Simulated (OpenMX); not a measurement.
# LiO (P4/mmm) in OpenMX: further runs, part 2 of 3

OpenMX 3.8.5. The steps go on from the part before.

## Step 4: Band structure, PBE

This run uses another cell than the first one, of 7.61 Å³/atom, 1.085 times its volume.

Contents of LiO.dat:

```
System.CurrrentDirectory             ./
System.Name                          LiO
DATA.PATH                            ./DFT_DATA13
level.of.stdout                      1
level.of.fileout                     0
Species.Number                       2
<Definition.of.Atomic.Species
  O   O6.0-s2p2d1            O_PBE13
  Li  Li8.0-s3p2             Li_PBE13
Definition.of.Atomic.Species>

Atoms.Number                         2
Atoms.SpeciesAndCoordinates.Unit     FRAC
<Atoms.SpeciesAndCoordinates
    1  O     0.5000000000    0.5000000000    0.5000000000   3.000  3.000
    2  Li    0.0000000000    0.0000000000    0.0000000000   1.500  1.500
Atoms.SpeciesAndCoordinates>

Atoms.UnitVectors.Unit               Ang
<Atoms.UnitVectors
     2.6716060000    0.0000000000    0.0000000000
     0.0000000000    2.6716060000    0.0000000000
     0.0000000000    0.0000000000    2.1318820000
Atoms.UnitVectors>

scf.XcType                           GGA-PBE
scf.SpinPolarization                 off
scf.ElectronicTemperature            580.226
scf.energycutoff                     400.0
scf.maxIter                          100
scf.EigenvalueSolver                 band
scf.Kgrid                            7 7 9
scf.Mixing.Type                      rmm-diisk
scf.Init.Mixing.Weight               0.05
scf.Min.Mixing.Weight                0.001
scf.Max.Mixing.Weight                0.3
scf.Mixing.History                   25
scf.Mixing.StartPulay                8
scf.criterion                        1.0e-8
scf.stress.tensor                    on
MD.Type                              nomd
Band.dispersion                      on
Band.Nkpath                          9
<Band.kpath
    8   0.000000  0.000000  0.000000    0.000000  0.500000  0.000000  G X
    8   0.000000  0.500000  0.000000    0.500000  0.500000  0.000000  X M
   11   0.500000  0.500000  0.000000    0.000000  0.000000  0.000000  M G
    9   0.000000  0.000000  0.000000    0.000000  0.000000  0.500000  G Z
    8   0.000000  0.000000  0.500000    0.000000  0.500000  0.500000  Z R
    8   0.000000  0.500000  0.500000    0.500000  0.500000  0.500000  R A
   11   0.500000  0.500000  0.500000    0.000000  0.000000  0.500000  A Z
    9   0.000000  0.500000  0.000000    0.000000  0.500000  0.500000  X R
    9   0.500000  0.500000  0.000000    0.500000  0.500000  0.500000  M A
Band.kpath>
```

Potentials or basis: OpenMX 2013 PBE set, O6.0-s2p2d1, Li8.0-s3p2, grid cutoff 400 Ry.

The run is started by

```console
$ openmx LiO.dat -nt 1 > LiO.std
```

LiO.out:

```text
Required cutoff energy (Ryd) for 3D-grids = 400.0000
      Used cutoff energy (Ryd) for 3D-grids = 396.5128, 396.5128, 380.0632
  Num. of grids of a-, b-, and c-axes = 32, 32, 25

  Num.Grid1.    32
  Num.Grid2.    32
  Num.Grid3.    25

  Cell_Volume =    102.684404863215 (Bohr^3)
  GridVol     =      0.004011109565 (Bohr^3)
  Cell vectors (bohr) of the grid cell (gtv)
    gtv_a =  0.157768852795,  0.000000000000,  0.000000000000
    gtv_b =  0.000000000000,  0.157768852795,  0.000000000000
    gtv_c =  0.000000000000,  0.000000000000,  0.161146912799
    |gtv_a| =  0.157768852795
    |gtv_b| =  0.157768852795
    |gtv_c| =  0.161146912799

***********************************************************

***********************************************************
                  SCF history at MD= 1
***********************************************************

   SCF=   1  NormRD=  1.000000000000  Uele= -8.385373839215
   SCF=   2  NormRD=  1.081138413160  Uele= -8.361198885652
   SCF=   3  NormRD=  1.039405437895  Uele= -8.352139963569
   SCF=   4  NormRD=  0.559734864793  Uele= -8.240814969777
   SCF=   5  NormRD=  0.356049962239  Uele= -8.200348707562
   SCF=   6  NormRD=  0.243189522529  Uele= -8.186011725817
   SCF=   7  NormRD=  0.169299053716  Uele= -8.181058213817
   SCF=   8  NormRD=  0.118273449738  Uele= -8.179389215924
   SCF=   9  NormRD=  0.005497011852  Uele= -8.179088644097
   SCF=  10  NormRD=  0.002879033248  Uele= -8.177824008058
   SCF=  11  NormRD=  0.000106078322  Uele= -8.178180694483
   SCF=  12  NormRD=  0.000017148472  Uele= -8.178201440639
   SCF=  13  NormRD=  0.000001325528  Uele= -8.178197824671
   SCF=  14  NormRD=  0.000000446062  Uele= -8.178197621226
   SCF=  15  NormRD=  0.000000087280  Uele= -8.178197543042
   SCF=  16  NormRD=  0.000000011128  Uele= -8.178197525827
   SCF=  17  NormRD=  0.000000003660  Uele= -8.178197524143

***********************************************************
        Total energy (Hartree) at MD = 1
***********************************************************

  Uele.         -8.178197524143

  Ukin.         18.386832541404
  UH0.        -448.843783574905
  UH1.           0.011165909142
  Una.         -16.995494386367
  Unl.          -2.783477825360
  Uxc0.         -2.865215633676
  Uxc1.         -2.865215633676
  Ucore.       432.172238952551
  Uhub.          0.000000000000
  Ucs.           0.000000000000
  Uzs.           0.000000000000
  Uzo.           0.000000000000
  Uef.           0.000000000000
  UvdW           0.000000000000
  Utot.        -23.782949650888

  Note:
[... 19 lines left out ...]
  (see also PRB 72, 045121(2005) for the energy contributions)

  Chemical potential (Hartree)      -0.368078801418

***********************************************************
           Eigenvalues (Hartree) of SCF KS-eq.
***********************************************************

   Chemical Potential (Hatree) =  -0.36807880141847
   Number of States            =   8.99999999999991
   Eigenvalues
              Up-spin           Down-spin

   kloop=0
   k1=  -0.42857 k2=  -0.42857 k3=  -0.44444

    1   -1.97720824170509  -1.97720824170509
    2   -0.90985047349259  -0.90985047349259
    3   -0.51068052578178  -0.51068052578178
    4   -0.43377790919087  -0.43377790919087
    5   -0.42865660842370  -0.42865660842370
    6   -0.02161697371055  -0.02161697371055
    7    0.03217539331584   0.03217539331584
    8    0.04066706025930   0.04066706025930
    9    0.95816755577440   0.95816755577440
   10    1.32897715804642   1.32897715804642
   11    1.42305196739812   1.42305196739812
   [... 11 higher levels ...]

   kloop=1
   k1=  -0.42857 k2=  -0.42857 k3=  -0.33333

    1   -1.97772470723192  -1.97772470723192
    2   -0.93361515413023  -0.93361515413023
    3   -0.46601059704900  -0.46601059704900
    4   -0.45969273667318  -0.45969273667318
    5   -0.45412076719533  -0.45412076719533
    6   -0.00453654937867  -0.00453654937867
    7    0.08166756561780   0.08166756561780
    8    0.08180367038379   0.08180367038379
    9    0.90359013917648   0.90359013917648
   10    1.12363153479980   1.12363153479980
   11    1.26078593950060   1.26078593950060
   [... 11 higher levels ...]

   [... 218 further k-points ...]

   kloop=220
   k1=   0.00000 k2=  -0.00000 k3=   0.00000

    1   -1.98692482752144  -1.98692482752144
    2   -1.03900102630164  -1.03900102630164
    3   -0.41067195918917  -0.41067195918917
    4   -0.41067192355133  -0.41067192355133
    5   -0.29460150999945  -0.29460150999945
    6   -0.04076882798353  -0.04076882798353
    7    0.33169795346041   0.33169795346041
    8    0.33169796863665   0.33169796863665
    9    0.65131049180337   0.65131049180337
   10    0.72762163732087   0.72762163732087
   11    1.06166283334095   1.06166283334095
   [... 11 higher levels ...]

***********************************************************
                   Mulliken populations
***********************************************************

  Total spin moment (muB)   0.000000000

                    Up spin      Down spin     Sum           Diff
      1    O      3.184780500  3.184780500   6.369561001   0.000000000
      2   Li      1.315219500  1.315219500   2.630438999   0.000000000

 Sum of MulP: up   =     4.50000 down          =     4.50000
              total=     9.00000 ideal(neutral)=     9.00000

  Decomposed Mulliken populations

    1    O          Up spin      Down spin     Sum           Diff
            multiple
  s           0    0.955919336  0.955919336   1.911838673   0.000000000
   sum over m      0.955919336  0.955919336   1.911838673   0.000000000
  s           1   -0.007857142 -0.007857142  -0.015714284   0.000000000
   sum over m     -0.007857142 -0.007857142  -0.015714284   0.000000000
   sum over m+mul  0.948062194  0.948062194   1.896124389   0.000000000
  px          0    0.803283880  0.803283880   1.606567760   0.000000000
  py          0    0.803284442  0.803284442   1.606568885   0.000000000
  pz          0    0.620739695  0.620739695   1.241479390   0.000000000
   sum over m      2.227308017  2.227308017   4.454616034   0.000000000
  px          1    0.003975900  0.003975900   0.007951801   0.000000000
  py          1    0.003975815  0.003975815   0.007951631   0.000000000
  pz          1    0.001340965  0.001340965   0.002681930   0.000000000
   sum over m      0.009292681  0.009292681   0.018585361   0.000000000
   sum over m+mul  2.236600698  2.236600698   4.473201395   0.000000000
  d3z^2-r^2   0    0.001556816  0.001556816   0.003113632   0.000000000
  dx^2-y^2    0   -0.000589386 -0.000589386  -0.001178773   0.000000000
  dxy         0   -0.000249835 -0.000249835  -0.000499670   0.000000000
  dxz         0   -0.000299991 -0.000299991  -0.000599982   0.000000000
  dyz         0   -0.000299995 -0.000299995  -0.000599991   0.000000000
   sum over m      0.000117608  0.000117608   0.000235217   0.000000000
   sum over m+mul  0.000117608  0.000117608   0.000235217   0.000000000

    2   Li          Up spin      Down spin     Sum           Diff
            multiple
  s           0    1.001025530  1.001025530   2.002051060   0.000000000
   sum over m      1.001025530  1.001025530   2.002051060   0.000000000
  s           1    0.086305569  0.086305569   0.172611139   0.000000000
   sum over m      0.086305569  0.086305569   0.172611139   0.000000000
  s           2    0.027667599  0.027667599   0.055335198   0.000000000
   sum over m      0.027667599  0.027667599   0.055335198   0.000000000
   sum over m+mul  1.114998698  1.114998698   2.229997397   0.000000000
  px          0    0.039519658  0.039519658   0.079039316   0.000000000
  py          0    0.039519871  0.039519871   0.079039742   0.000000000
  pz          0    0.021702294  0.021702294   0.043404588   0.000000000
   sum over m      0.100741823  0.100741823   0.201483645   0.000000000
  px          1    0.036781731  0.036781731   0.073563462   0.000000000
  py          1    0.036781795  0.036781795   0.073563590   0.000000000
  pz          1    0.025915453  0.025915453   0.051830905   0.000000000
   sum over m      0.099478978  0.099478978   0.198957957   0.000000000
   sum over m+mul  0.200220801  0.200220801   0.400441602   0.000000000

***********************************************************
       xyz-coordinates (Ang) and forces (Hartree/Bohr)
***********************************************************

<coordinates.forces
  2
    1     O     1.33580   1.33580   1.06594  -0.000000000012 -0.000000000000  0.000000000000
    2    Li     0.00000   0.00000   0.00000   0.000000000013  0.000000000000  0.000000000000
coordinates.forces>

***********************************************************
       Fractional coordinates of the final structure
***********************************************************

     1      O     0.50000000000000   0.50000000000000   0.50000000000000
     2     Li     0.00000000000000   0.00000000000000   0.00000000000000
```

Wall time 90 s (1 thread of Arm Neoverse V2, shared host); peak memory 0.74 GiB.

Results:

| Property | Result |
| --- | --- |
| Free energy | -647.1733 eV |
| Pressure | -0.3 GPa |
| Band gap along the path | none (metal or under the smearing width) |
| Mulliken charges | O -0.37; Li +0.37 e |

Levels at the corners of the path, in eV from the Fermi level:
| point | band 2 | band 3 | band 4 | band 5 | band 6 | band 7 |
| --- | --- | --- | --- | --- | --- | --- |
| Γ | -18.26 | -1.16 | -1.16 | 2.00 | 8.91 | 19.04 |
| X | -17.71 | -4.65 | -0.60 | 2.14 | 9.75 | 14.32 |
| M | -16.92 | -4.48 | -4.48 | 2.41 | 11.27 | 14.46 |
| Γ | -18.26 | -1.16 | -1.16 | 2.00 | 8.91 | 19.04 |
| Z | -15.83 | -5.27 | 0.33 | 0.33 | 8.93 | 16.64 |
| R | -15.16 | -4.79 | -2.90 | 0.79 | 12.61 | 12.94 |
| A | -14.58 | -3.98 | -1.61 | -1.61 | 8.86 | 10.40 |
| Z|X | -15.83 | -5.27 | 0.33 | 0.33 | 8.93 | 16.64 |
| R|M | -15.16 | -4.79 | -2.90 | 0.79 | 12.61 | 12.94 |
| A | -14.58 | -3.98 | -1.61 | -1.61 | 8.86 | 10.40 |

Caveat: Mulliken charges move with the basis; the basis of atomic orbitals isn't converged, which shifts pressures, moduli and gaps; an odd number of electrons without spin polarisation forces a metal; a magnetic or distorted state may lie lower.

## Step 5: Band structure, PBE

This run uses another cell than the first one, of 7.92 Å³/atom, 1.129 times its volume.

Edit LiO.dat of step 4 so:

```diff
@@ -20,4 +20,4 @@
 <Atoms.UnitVectors
-     2.6716060000    0.0000000000    0.0000000000
-     0.0000000000    2.6716060000    0.0000000000
+     2.7250381200    0.0000000000    0.0000000000
+     0.0000000000    2.7250381200    0.0000000000
      0.0000000000    0.0000000000    2.1318820000
@@ -47,3 +47,3 @@
    11   0.500000  0.500000  0.000000    0.000000  0.000000  0.000000  M G
-    9   0.000000  0.000000  0.000000    0.000000  0.000000  0.500000  G Z
+   10   0.000000  0.000000  0.000000    0.000000  0.000000  0.500000  G Z
     8   0.000000  0.000000  0.500000    0.000000  0.500000  0.500000  Z R
@@ -51,4 +51,4 @@
    11   0.500000  0.500000  0.500000    0.000000  0.000000  0.500000  A Z
-    9   0.000000  0.500000  0.000000    0.000000  0.500000  0.500000  X R
-    9   0.500000  0.500000  0.000000    0.500000  0.500000  0.500000  M A
+   10   0.000000  0.500000  0.000000    0.000000  0.500000  0.500000  X R
+   10   0.500000  0.500000  0.000000    0.500000  0.500000  0.500000  M A
 Band.kpath>
```

The run is started by

```console
$ openmx LiO.dat -nt 1 > LiO.std
```

Run time: 81 s. Hardware: 1 thread of Arm Neoverse V2, shared host; peak memory 0.71 GiB.

Results (log left out):

| Quantity | Value |
| --- | --- |
| Free energy | -647.1556 eV |
| Pressure | -3.6 GPa |
| Band gap along the path | none (metal or under the smearing width) |
| Mulliken charges | O -0.37; Li +0.37 e |

Levels at the corners of the path, in eV from the Fermi level:
| point | band 1 | band 2 | band 3 | band 4 | band 5 | band 6 | band 7 | band 8 | band 9 |
| --- | --- | --- | --- | --- | --- | --- | --- | --- | --- |
| Γ | -44.15 | -18.09 | -1.21 | -1.21 | 2.14 | 8.26 | 18.31 | 18.31 | 27.71 |
| X | -44.10 | -17.59 | -4.49 | -0.67 | 2.24 | 9.28 | 13.69 | 15.38 | 27.03 |
| M | -44.08 | -16.89 | -4.33 | -4.33 | 2.49 | 10.85 | 13.95 | 13.95 | 27.71 |
| Γ | -44.15 | -18.09 | -1.21 | -1.21 | 2.14 | 8.26 | 18.31 | 18.31 | 27.71 |
| Z | -43.93 | -15.64 | -5.10 | 0.32 | 0.32 | 8.53 | 16.21 | 18.55 | 18.55 |
| R | -43.92 | -15.05 | -4.64 | -2.66 | 0.74 | 12.12 | 12.78 | 15.28 | 22.28 |
| A | -43.90 | -14.55 | -3.91 | -1.45 | -1.45 | 8.68 | 10.40 | 10.40 | 32.42 |
| Z|X | -43.93 | -15.64 | -5.10 | 0.32 | 0.32 | 8.53 | 16.21 | 18.55 | 18.55 |
| R|M | -43.92 | -15.05 | -4.64 | -2.66 | 0.74 | 12.12 | 12.78 | 15.28 | 22.28 |
| A | -43.90 | -14.55 | -3.91 | -1.45 | -1.45 | 8.68 | 10.40 | 10.40 | 32.42 |

Caveat: Mulliken charges move with the basis; the basis of atomic orbitals isn't converged, which shifts pressures, moduli and gaps; an odd number of electrons without spin polarisation forces a metal; a magnetic or distorted state may lie lower.

(Part 2 of 3 ends here.)
